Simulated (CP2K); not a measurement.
# NbC (Niobocarbide) (Fm-3m) in CP2K: notebook

The runs below take NbC (Niobocarbide) through single point, with PBE, LDA.

Everything below comes from runs of CP2K 2026.2. Logs are shortened: lines on timing, memory, paths and dates and some standing lists are left out, and cuts for length are marked.

### Step 1. The crystal as given

The structure is cubic, space group Fm-3m (No. 225). The conventional cell has a = 4.469 Å, b = 4.469 Å, c = 4.469 Å, α = 90.00°, β = 90.00°, γ = 90.00°. Nb (site symmetry m-3m) has 6 C at 2.23 Å as nearest neighbours. Around C (site symmetry m-3m) lie 6 Nb at 2.23 Å.

### Step 2. Single point, PBE

Input file nbc_scf.inp:

```
&GLOBAL
  PROJECT nbc_scf
  RUN_TYPE ENERGY_FORCE
  PRINT_LEVEL LOW
&END GLOBAL
&FORCE_EVAL
  METHOD QS
  STRESS_TENSOR ANALYTICAL
  &DFT
    BASIS_SET_FILE_NAME BASIS_MOLOPT_UZH
    POTENTIAL_FILE_NAME POTENTIAL_UZH
    &MGRID
      CUTOFF 675
      REL_CUTOFF 60
      NGRIDS 5
    &END MGRID
    &QS
      METHOD GPW
      EPS_DEFAULT 1.0E-9
    &END QS
    &KPOINTS
      SCHEME MONKHORST-PACK 10 10 10
      GAMMA_CENTERED T
      SYMMETRY T
      SYMMETRY_BACKEND SPGLIB
    &END KPOINTS
    &SCF
      SCF_GUESS ATOMIC
      EPS_SCF 1.0E-6
      MAX_SCF 100
      ADDED_MOS 13
      CHOLESKY OFF
      EPS_EIGVAL 1.0E-7
      &DIAGONALIZATION ON
        ALGORITHM STANDARD
      &END DIAGONALIZATION
      &MIXING ON
        METHOD BROYDEN_MIXING
        ALPHA 0.4
        BETA 1.5
        NBUFFER 8
      &END MIXING
      &SMEAR ON
        METHOD FERMI_DIRAC
        ELECTRONIC_TEMPERATURE [K] 580.226
      &END SMEAR
    &END SCF
    &XC
      &XC_FUNCTIONAL
        &GGA_X_PBE
        &END GGA_X_PBE
        &GGA_C_PBE
        &END GGA_C_PBE
      &END XC_FUNCTIONAL
    &END XC
    &PRINT
      &KPOINTS ON
      &END KPOINTS
      &MULLIKEN ON
      &END MULLIKEN
      &MO ON
        ENERGIES T
        OCCUPATION_NUMBERS T
        &EACH
          QS_SCF 0
        &END EACH
        ADD_LAST NUMERIC
      &END MO
      &LOWDIN ON
      &END LOWDIN
      &HIRSHFELD ON
        SHAPE_FUNCTION DENSITY
      &END HIRSHFELD
      &E_DENSITY_CUBE ON
        STRIDE 1
      &END E_DENSITY_CUBE
      &V_HARTREE_CUBE ON
        STRIDE 1
      &END V_HARTREE_CUBE
      &ELF_CUBE ON
        STRIDE 1
      &END ELF_CUBE
    &END PRINT
  &END DFT
  &SUBSYS
    &CELL
      ABC 3.1601309158 3.1601309158 3.1601309158
      ALPHA_BETA_GAMMA 59.9999999991 59.9999999998 60.0000000003
      PERIODIC XYZ
    &END CELL
    &COORD
      SCALED
      Nb  0.0000000000 0.0000000000 0.0000000000
      C   0.5000000000 0.5000000000 0.5000000000
    &END COORD
    &KIND Nb
      BASIS_SET TZVP-MOLOPT-PBE-GTH-q13
      POTENTIAL GTH-PBE-q13
    &END KIND
    &KIND C
      BASIS_SET TZVP-MOLOPT-PBE-GTH-q4
      POTENTIAL GTH-PBE-q4
    &END KIND
    &PRINT
      &ATOMIC_COORDINATES ON
      &END ATOMIC_COORDINATES
      &CELL ON
      &END CELL
    &END PRINT
  &END SUBSYS
  &PRINT
    &FORCES ON
    &END FORCES
    &STRESS_TENSOR ON
    &END STRESS_TENSOR
  &END PRINT
&END FORCE_EVAL
```

Potentials or basis: POTENTIAL_UZH Nb GTH-PBE-q13, C GTH-PBE-q4; TZVP-MOLOPT-PBE-GTH basis.

Launch:

```
$ OMP_NUM_THREADS=1 cp2k.psmp -i nbc_scf.inp -o nbc_scf.out
```

nbc_scf.out:

```text

 CP2K| version string:                                       CP2K version 2026.2
 CP2K| Input file name                                               nbc_scf.inp

 GLOBAL| Force Environment number                                              1
 GLOBAL| Basis set file name                                    BASIS_MOLOPT_UZH
 GLOBAL| Potential file name                                       POTENTIAL_UZH
 GLOBAL| MM Potential file name                                     MM_POTENTIAL
 GLOBAL| Coordinate file name                                      __STD_INPUT__
 GLOBAL| Method name                                                        CP2K
 GLOBAL| Project name                                                    nbc_scf
 GLOBAL| Run type                                                   ENERGY_FORCE
 GLOBAL| FFT library                                                       FFTW3
[... 6 lines left out ...]
 GLOBAL| Total number of message passing processes                             1
 GLOBAL| Number of threads for this process                                    1
 GLOBAL| CPU model name                                 Intel(R) Xeon(R) 6975P-C

 CELL| Volume [angstrom^3]:                                            22.315171
 CELL| Vector a [angstrom]:       3.160     0.000     0.000   |a| =     3.160131
 CELL| Vector b [angstrom]:       1.580     2.737     0.000   |b| =     3.160131
 CELL| Vector c [angstrom]:       1.580     0.912     2.580   |c| =     3.160131
 CELL| Angle (b,c), alpha [degree]:                                    60.000000
 CELL| Angle (a,c), beta  [degree]:                                    60.000000
 CELL| Angle (a,b), gamma [degree]:                                    60.000000
 CELL| Numerically orthorhombic:                                              NO
 CELL| Periodicity                                                           XYZ

 CELL_REF| Volume [angstrom^3]:                                        22.315171
 CELL_REF| Vector a [angstrom     3.160     0.000     0.000   |a| =     3.160131
 CELL_REF| Vector b [angstrom     1.580     2.737     0.000   |b| =     3.160131
 CELL_REF| Vector c [angstrom     1.580     0.912     2.580   |c| =     3.160131
 CELL_REF| Angle (b,c), alpha [degree]:                                60.000000
 CELL_REF| Angle (a,c), beta  [degree]:                                60.000000
 CELL_REF| Angle (a,b), gamma [degree]:                                60.000000
 CELL_REF| Numerically orthorhombic:                                          NO
 CELL_REF| Periodicity                                                       XYZ
[... 10 lines left out ...]

  Total number of            - Atomic kinds:                                   2
                             - Atoms:                                          2
                             - Shell sets:                                     2
                             - Shells:                                        18
                             - Primitive Cartesian functions:                 11
                             - Cartesian basis functions:                     59
                             - Spherical basis functions:                     52

  Maximum angular momentum of- Orbital basis functions:                        3
                             - Local part of the GTH pseudopotential:          2
                             - Non-local part of the GTH pseudopotential:      4

 MODULE QUICKSTEP: ATOMIC COORDINATES IN ANGSTROM

   Atom Kind Element         X             Y             Z       Z(eff)     Mass
      1    1 Nb   41      0.000000      0.000000      0.000000  13.0000  92.9064
      2    2 C     6      3.160131      1.824502      1.290118   4.0000  12.0107

 SCF PARAMETERS         Density guess:                                    ATOMIC
[... 9 lines left out ...]
                        --------------------------------------------------------
                        level_shift [a.u.]:                             0.000000
                        added MOs                                        13    0
                        --------------------------------------------------------
                        Mixing method:                            BROYDEN_MIXING
[... 11 lines left out ...]
 *******************************************************************************
 BRILLOUIN| K-point scheme                                        Monkhorst-Pack
 BRILLOUIN| K-Point grid                                            10   10   10
 BRILLOUIN| Gamma-centered k-point mesh                                     ON
 BRILLOUIN| K-point symmetry accuracy                               0.100000E-05
 BRILLOUIN| K-Point point group symmetrization                                ON
 BRILLOUIN| Symmetry backend                                             SPGLIB
 BRILLOUIN| Symmetry reduction method                                    SPGLIB
 BRILLOUIN| Wavefunction type                                            COMPLEX
 BRILLOUIN| List of Kpoints [2 Pi/Bohr]                                       47
 BRILLOUIN| Number           Weight            X              Y              Z
 BRILLOUIN|     1           0.00800       -0.40000       -0.40000       -0.40000
 BRILLOUIN|     2           0.02400       -0.40000       -0.40000       -0.30000
 BRILLOUIN|     3           0.02400       -0.40000       -0.40000       -0.20000
 BRILLOUIN|     4           0.02400       -0.40000       -0.40000       -0.10000
 BRILLOUIN|     5           0.00600       -0.40000       -0.40000        0.00000
 BRILLOUIN|     6           0.02400       -0.40000       -0.40000        0.10000
[... 32 lines left out ...]
 BRILLOUIN|    39           0.00800       -0.20000       -0.20000       -0.20000
 BRILLOUIN|    40           0.02400       -0.20000       -0.20000       -0.10000
 [... further k-points ...]
 *******************************************************************************

 Extrapolation method: initial_guess

 Number of electrons:                                                         17
 Number of occupied orbitals:                                                  9
 Number of molecular orbitals:                                                22

 Number of orbital functions:                                                 52
 Number of independent orbital functions:                                     52

 SCF WAVEFUNCTION OPTIMIZATION

  Step     Update method      Time    Convergence         Total energy    Change
  ------------------------------------------------------------------------------
     1 NoMix/Diag. 0.40E+00    5.4     0.79432616       -62.8147214367 -6.28E+01
     2 Broy./Diag. 0.40E+00    4.4     0.28799610       -63.1253951488 -3.11E-01
     3 Broy./Diag. 0.40E+00    4.3     0.21384102       -62.9010027112  2.24E-01
     4 Broy./Diag. 0.40E+00    4.4     0.02124732       -62.5002669487  4.01E-01
     5 Broy./Diag. 0.40E+00    4.5     0.02293102       -62.4115002270  8.88E-02
     6 Broy./Diag. 0.40E+00    4.4     0.00234313       -62.3484234999  6.31E-02
     7 Broy./Diag. 0.40E+00    4.3     0.00105479       -62.3571210711 -8.70E-03
     8 Broy./Diag. 0.40E+00    4.3     0.00010635       -62.3577690522 -6.48E-04
     9 Broy./Diag. 0.40E+00    4.3     0.00009199       -62.3571141007  6.55E-04
    10 Broy./Diag. 0.40E+00    4.3     0.00001848       -62.3566718443  4.42E-04
    11 Broy./Diag. 0.40E+00    4.3     0.00000409       -62.3566201397  5.17E-05
    12 Broy./Diag. 0.40E+00    4.4     0.00000062       -62.3566151889  4.95E-06

  *** SCF run converged in    12 steps ***

  Electronic density on regular grids:        -16.9999999983        0.0000000017
  Core density on regular grids:               16.9999999886       -0.0000000114
  Total charge density on r-space grids:       -0.0000000096
  Total charge density g-space grids:          -0.0000000096

  Overlap energy of the core charge distribution:               0.00000000001232
  Self energy of the core charge distribution:               -116.53579788808625
  Core Hamiltonian energy:                                     27.56949093961134
  Hartree energy:                                              35.22642760691991
  Exchange-correlation energy:                                 -8.61663101974241
  Electronic entropic energy:                                  -0.00010482744503
  Fermi energy:                                                 0.56828078434047

  Total energy:                                               -62.35661518885157
  Total energy (extrapolated to T->0):                        -62.35656277512906

 MO| EIGENVALUES AND OCCUPATION NUMBERS FOR K POINT 1
 MO|
 MO|  Index      Eigenvalue [a.u.]        Eigenvalue [eV]             Occupation
 MO|      1              -1.473094             -40.084927               2.000000
 MO|      2              -0.615189             -16.740149               2.000000
 MO|      3              -0.588405             -16.011326               2.000000
 MO|      4              -0.588405             -16.011321               2.000000
 MO|      5               0.189314               5.151501               2.000000
 MO|      6               0.318296               8.661282               2.000000
[... 14 lines left out ...]
 MO|     21               1.642424              44.692616               0.000000
 MO|     22               1.691644              46.031969               0.000000
 MO| Sum:                                                              16.000000
 MO| E(Fermi):            0.568281 a.u.         15.463707 eV
[... 341 lines left out ...]
 MO|      2              -0.611005             -16.626287               2.000000
 MO|      3              -0.597245             -16.251855               2.000000
 MO|      4              -0.595278             -16.198325               2.000000
 MO|      5               0.139091               3.784858               2.000000
 MO|      6               0.397340              10.812173               2.000000
[... 14 lines left out ...]
 MO|     21               1.719358              46.786113               0.000000
 MO|     22               1.752200              47.679797               0.000000
 MO| Sum:                                                              18.000000
 MO| E(Fermi):            0.568281 a.u.         15.463707 eV

 [... the levels of further k-points ...]

 The electron density is written in Cube    file format to the file:

 nbc_scf-ELECTRON_DENSITY-1_0.cube

 !-----------------------------------------------------------------------------!
                     Mulliken Population Analysis

 #  Atom  Element  Kind  Atomic population                           Net charge
       1     Nb       1         12.761686                              0.238314
       2     C        2          4.238314                             -0.238314
 # Total charge                             17.000000                  0.000000

 !-----------------------------------------------------------------------------!

 !-----------------------------------------------------------------------------!
                           Hirshfeld Charges

  #Atom  Element  Kind  Ref Charge     Population                    Net charge
      1       Nb     1      13.000         12.605                         0.395
      2       C      2       4.000          4.395                        -0.395

  Total Charge                                                           -0.000
 !-----------------------------------------------------------------------------!

 LOWDIN POPULATION ANALYSIS

 #  Atom  Element  Kind  Atomic population                           Net charge
       1     Nb       1         13.673814                             -0.673814
       2     C        2          3.326186                              0.673814
 # Total charge                             17.000000                  0.000000

               ----- ELF is computed on the real space grid -----

 ELF is written in Cube    file format to the file:

 nbc_scf-ELF_S1-1_0.cube

 ENERGY| Total FORCE_EVAL ( QS ) energy [hartree]            -62.356617869238526

 FORCES| Atomic forces [hartree/bohr]
 FORCES|   Atom     x               y               z               |f|
 FORCES|      1 -2.58239735E-13 -2.29732381E-13 -3.01091359E-13   4.58389282E-13
 FORCES|      2 -2.23732310E-15 -1.13882866E-14  9.38551424E-15   1.49260365E-14
 FORCES| Sum    -2.60477058E-13 -2.41120667E-13 -2.91705844E-13
 FORCES| Total atomic force                                       4.59434189E-13

 STRESS| Analytical stress tensor [bar]
 STRESS|                        x                   y                   z
 STRESS|      x        5.83980411186E+04   6.35172043961E-01   4.48435324606E-01
 STRESS|      y        6.35172043961E-01   5.83970161628E+04   2.63398754631E-01
 STRESS|      z        4.48435324606E-01   2.63398754631E-01   5.83968760272E+04
 STRESS| 1/3 Trace                                             5.83973111029E+04
 STRESS| Determinant                                           1.99149193269E+14

 STRESS| Eigenvectors and eigenvalues of the analytical stress tensor [bar]
 STRESS|                        1                   2                   3
 STRESS| Eigenvalues   5.83966698577E+04   5.83967541596E+04   5.83985092913E+04
 STRESS|      x           0.114095650545     -0.503092551399      0.856668002936
 STRESS|      y          -0.725491077370      0.546903449100      0.417802960759
 STRESS|      z           0.678708243049      0.669174493006      0.302589852320
```

Wall time 72 s (1 thread of Intel Xeon 6975P-C (Granite Rapids), shared host); peak memory 0.4 GiB.

What came out:

```
Free energy            : -1696.8099 eV
Pressure               : 5.8 GPa
Band gap on the k mesh : none (metal or under the smearing width)
Mulliken charges       : Nb +0.24; C -0.24 e
Hirshfeld charges      : Nb +0.40; C -0.40 e
```

Caveat: Mulliken charges move with the basis; the basis of atomic orbitals isn't converged, which shifts pressures, moduli and gaps.

### Step 3. Single point, LDA

nbc_scf.inp, as its differences from that of step 2:

```diff
@@ -49,6 +49,6 @@
       &XC_FUNCTIONAL
-        &GGA_X_PBE
-        &END GGA_X_PBE
-        &GGA_C_PBE
-        &END GGA_C_PBE
+        &LDA_X
+        &END LDA_X
+        &LDA_C_PW
+        &END LDA_C_PW
       &END XC_FUNCTIONAL
```

Potentials or basis: POTENTIAL_UZH Nb GTH-PBE-q13, C GTH-PBE-q4; TZVP-MOLOPT-PBE-GTH basis.

Launch:

```
$ OMP_NUM_THREADS=1 cp2k.psmp -i nbc_scf.inp -o nbc_scf.out
```

nbc_scf.out:

```text

 CP2K| version string:                                       CP2K version 2026.2
 CP2K| Input file name                                               nbc_scf.inp

 GLOBAL| Force Environment number                                              1
 GLOBAL| Basis set file name                                    BASIS_MOLOPT_UZH
 GLOBAL| Potential file name                                       POTENTIAL_UZH
 GLOBAL| MM Potential file name                                     MM_POTENTIAL
 GLOBAL| Coordinate file name                                      __STD_INPUT__
 GLOBAL| Method name                                                        CP2K
 GLOBAL| Project name                                                    nbc_scf
 GLOBAL| Run type                                                   ENERGY_FORCE
 GLOBAL| FFT library                                                       FFTW3
 GLOBAL| Diagonalization library                                       ScaLAPACK
 GLOBAL| Cholesky decomposition library                                ScaLAPACK
 GLOBAL| DGEMM library                                                      BLAS
 GLOBAL| Direct generalized diagonalization requested                          F
[... 601 lines left out ...]
 # Total charge                             17.000000                 -0.000000

               ----- ELF is computed on the real space grid -----

 ELF is written in Cube    file format to the file:

 nbc_scf-ELF_S1-1_0.cube

 ENERGY| Total FORCE_EVAL ( QS ) energy [hartree]            -62.264224326242619

 FORCES| Atomic forces [hartree/bohr]
 FORCES|   Atom     x               y               z               |f|
 FORCES|      1  7.39696446E-14 -1.21504440E-14 -1.02038985E-13   1.26613965E-13
 FORCES|      2 -2.26056624E-15 -8.63755059E-15  6.39559388E-15   1.09827620E-14
 FORCES| Sum     7.17090784E-14 -2.07879946E-14 -9.56433913E-14
 FORCES| Total atomic force                                       1.21334212E-13

 STRESS| Analytical stress tensor [bar]
 STRESS|                        x                   y                   z
 STRESS|      x       -3.01662413937E+04  -7.59383850697E-02  -5.36375311463E-02
 STRESS|      y       -7.59383850697E-02  -3.01664480416E+04  -1.30302239027E-02
 STRESS|      z       -5.36375311463E-02  -1.30302239027E-02  -3.01663880956E+04
 STRESS| 1/3 Trace                                            -3.01663591770E+04
 STRESS| Determinant                                          -2.74516651652E+13

 STRESS| Eigenvectors and eigenvalues of the analytical stress tensor [bar]
 STRESS|                        1                   2                   3
 STRESS| Eigenvalues  -3.01664827458E+04  -3.01663904760E+04  -3.01662043092E+04
 STRESS|      x           0.348201817236      0.133646287435      0.927843825398
 STRESS|      y           0.881584859577     -0.383178637192     -0.275648811650
 STRESS|      z           0.318690492230      0.913954485658     -0.251244041337
```

It took 71 s on 1 thread of Intel Xeon 6975P-C (Granite Rapids), shared host; peak memory 0.4 GiB.

What came out:

```yaml
Free_energy: -1694.2957 eV
Pressure: -3.0 GPa
Band_gap_on_the_k_mesh: none (metal or under the smearing width)
Mulliken_charges: Nb +0.10; C -0.10 e
Hirshfeld_charges: Nb +0.38; C -0.38 e
```

Levels at points of the mesh, in eV from the Fermi level:
| k point | band 6 | band 7 | band 8 | band 9 | band 10 | band 11 | band 12 | band 13 |
| --- | --- | --- | --- | --- | --- | --- | --- | --- |
| (0.00, 0.00, 0.00) | -1.32 | -1.32 | -1.32 | -0.12 | -0.12 | -0.12 | 0.41 | 0.41 |
| (0.00, 0.00, 0.50) | -7.59 | -5.15 | -5.15 | 2.24 | 2.24 | 3.72 | 6.61 | 9.29 |
| (0.00, 0.50, 0.50) | -4.25 | -3.66 | -1.18 | -1.18 | 2.11 | 3.37 | 3.37 | 6.76 |

Caveat: Mulliken charges move with the basis; the potentials were made for another functional, which shifts forces and pressure; the basis of atomic orbitals isn't converged, which shifts pressures, moduli and gaps.
